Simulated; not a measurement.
The following input was run with an electronic-structure code.

```yaml
crystal:
  lattice:
    - [4.112159, 0.0, 0.0]
    - [0.0, 4.154709, 0.0]
    - [-0.117163, 0.0, 5.844617]
  atoms:
    - { symbol: Ag, position: [0.791475, 0.75, 0.760117] }
    - { symbol: Ag, position: [0.208525, 0.25, 0.239883] }
    - { symbol: Br, position: [0.276868, 0.25, 0.744595] }
    - { symbol: Br, position: [0.776304607, 0.8216728897, 0.2451134788] }
basis:
  ecutwfc: 420
kpoints:
  mp_grid: { grid: [10, 10, 6] }
hamiltonian:
  xc: pbesol
scf:
  occupations: { method: gaussian, width: 0.05 }
output:
  forces: true
  stress: true
  eigenvalues: true
```

Launched with
```bash
dft run input.yaml --threads 1 --pin off --max-ram 1331MiB --backend cpu --events-out ev --progress --plain --runs-dir out
```

Computed with an electronic-structure code, DFT PBEsol, scalar-relativistic, plane waves, PAW.

Abridged output:

```
Pseudopotentials: kind: paw
Pseudopotential: Ag, paw, valence charge 19, recommended cutoff 420 eV (normal)
Pseudopotential: Br, paw, valence charge 7, recommended cutoff 420 eV (normal)
Functional definition: PBEsol
Crystal: 4 atoms, lattice volume = 99.854 Å³
Basis set: ecut = 420 eV, 1929 PW (Γ), exchange–correlation on 60×60×80 points (8 copies of the dense FFT grid, shifted against one another)
Bands: 32, of which v1, the nominal top of the filled ones, is band 26 counted from 1 (25 counted from 0)
Symmetry: 1 space group operations
Space group: P1 (ITA 1), of the structure as read, at distance tolerance 4.6e-5 Å
k-points: 304 of 600 (time reversal used)
Initial density: superposition of atomic densities (neutral atoms: chi_scale 0, normalization atom), corrected by the library's trained network
Initial wavefunctions: pseudopotential atomic-orbital guess
Functional: x = pbesol(κ = 0.804, μ = 0.12345679), c = pbesol(β = 0.046)
SCF iter   1: F=—  HF=-20518.278687 eV  |F-HF|=—  |Δ(HF+E_count)|=         —  Δρ=5.46e-3  dr2=3.15e-2  ethr=1.77e-3  ⟨swp⟩=6.4  Hψ=40185  notcnv=0
SCF iter   2: F=—  HF=-20518.272103 eV  |F-HF|=—  |Δ(HF+E_count)|=   6.58e-3  Δρ=1.86e-3  dr2=4.47e-3  ethr=6.05e-5  ⟨swp⟩=2.3  Hψ=19185  notcnv=0  defer=279
SCF iter   3: F=—  HF=-20518.271159 eV  |F-HF|=—  |Δ(HF+E_count)|=   9.43e-4  Δρ=7.59e-4  dr2=7.24e-4  ethr=8.60e-6  ⟨swp⟩=2.4  Hψ=14394  notcnv=0  defer=116
automatic band count: iteration 3 solves 31 bands in place of 32: the levels show a gap, and the empty bands left out lie too high to hold charge; the band table lists the bands solved (type scf.n_extra_bands for more)
SCF iter   4: F=—  HF=-20518.271128 eV  |F-HF|=—  |Δ(HF+E_count)|=   3.12e-5  Δρ=2.00e-4  dr2=3.91e-5  ethr=1.39e-6  ⟨swp⟩=2.1  Hψ=13987  notcnv=0  defer=116
SCF iter   5: F=—  HF=-20518.271155 eV  |F-HF|=—  |Δ(HF+E_count)|=   2.71e-5  Δρ=4.54e-5  dr2=2.35e-6  ethr=7.51e-8  ⟨swp⟩=2.0  Hψ=14059  notcnv=0  defer=116
SCF iter   6: F=—  HF=-20518.271157 eV  |F-HF|=—  |Δ(HF+E_count)|=   2.13e-6  Δρ=1.79e-5  dr2=2.74e-7  ethr=4.51e-9  ⟨swp⟩=2.0  Hψ=15973  notcnv=0  defer=116
SCF iter   7: F=-20518.271157 eV  HF=-20518.271158 eV  |F-HF|=1.57e-8  |Δ(HF+E_count)|=   7.77e-8  Δρ=7.56e-6  dr2=4.77e-8  ethr=1.92e-10  ⟨swp⟩=8.6  Hψ=42614  notcnv=0
SCF 1 converged in 7 iterations: F = -20518.271157 eV  dr2 = 4.77e-8
SCF converged after 7 iterations
Free energy (F): -20518.271157 eV
Harris-Foulkes:  -20518.271158 eV  (|F-HF|=1.57e-8)
Internal energy: -20518.271157 eV  (E = F + TS)
E sigma→0 (E₀):  -20518.271157 eV
Fermi energy:    7.478957 eV
--- Per-component energies (eV) ---
  E_band       = -766.955923
  E_kinetic    = 1320.768810
  E_local      = -6856.783057  (includes V_loc(G=0)·N_el)
  E_nonlocal   = 313.449023
  E_hartree    = 2990.631453
  E_xc         = -885.017625
  E_vxc        = -669.361780  (∫ρ·V_xc dr)
  E_paw        = -12081.856876  (= ΣΔE_a)
  E_vpaw       = -856.288307  (= ΣTr[D̂ρ^β])
  E_aug_tail   = 0.000589  (compensation charges beyond the density's cutoff)
  E_ewald      = -5320.293493
  E_core_change = 0.830019  (= ΣΔE_core)
  E_smearing   =  0.000000  (= −TS)
--- Forces (eV/Å), atoms counted from 1 ---
  atom   1  Ag    -0.04936493    -0.02887963    -0.05689242
  atom   2  Ag     0.53103228     0.53559338     0.01422562
  atom   3  Br     0.04856155     0.17050074    -0.01103782
  atom   4  Br    -0.53023516    -0.67722559     0.05369935
--- Stress (GPa, compression-positive) ---
       -1.662396       1.746459       0.098568
        1.746459      -1.951279      -0.000155
        0.098568      -0.000155      -3.116803
  P = ⅓ Tr σ = -2.2435 GPa (-22.435 kbar)
--- Band table (eV; the first three rows and the last of 304) ---
  k-point 0: bands = ["-82.7379", "-82.6675", "-46.3209", "-46.2779", "-46.2749", "-46.2220", "-46.2190", "-46.2183", "-7.6459", "-7.1915", "3.1725", "3.5565", "3.7858", "4.3914", "4.4272", "4.5745", "4.5990", "4.6166", "4.8276", "4.8574", "4.9158", "4.9808", "5.1268", "5.7719", "5.8218", "6.0224", "7.7511", "8.9171", "13.9888", "15.6645", "16.3907"]
  k-point 1: bands = ["-82.7379", "-82.6675", "-46.3209", "-46.2779", "-46.2749", "-46.2220", "-46.2190", "-46.2183", "-7.6161", "-7.2142", "3.0538", "3.5418", "3.7817", "4.0473", "4.4384", "4.4870", "4.5716", "4.6500", "4.8020", "4.8262", "5.0193", "5.1496", "5.2299", "5.6284", "5.8514", "6.1261", "8.3224", "9.1613", "14.0460", "15.2491", "15.9064"]
  k-point 2: bands = ["-82.7379", "-82.6675", "-46.3209", "-46.2779", "-46.2749", "-46.2220", "-46.2190", "-46.2183", "-7.5409", "-7.2752", "2.9288", "3.4025", "3.6111", "3.7859", "4.3509", "4.3673", "4.5553", "4.6822", "4.7362", "4.7768", "5.2639", "5.3433", "5.4029", "5.6180", "5.8501", "6.1779", "9.4672", "9.8167", "14.1621", "14.3675", "14.8200"]
  k-point 303: bands = ["-82.7379", "-82.6675", "-46.3215", "-46.2784", "-46.2750", "-46.2221", "-46.2195", "-46.2188", "-7.2709", "-7.1075", "3.0957", "3.2200", "3.3173", "3.5486", "3.5756", "3.7119", "4.7168", "4.8356", "4.9262", "4.9358", "4.9626", "4.9668", "5.1017", "5.1610", "5.8228", "6.0122", "10.6628", "10.8310", "13.9817", "14.1637", "14.7488"]
```

The calculation finished and met its thresholds.

Timing: the PBEsol single point behind this (4 atoms in its input) took 40 s of wall time on one thread (processor not recorded). The program was a development build.
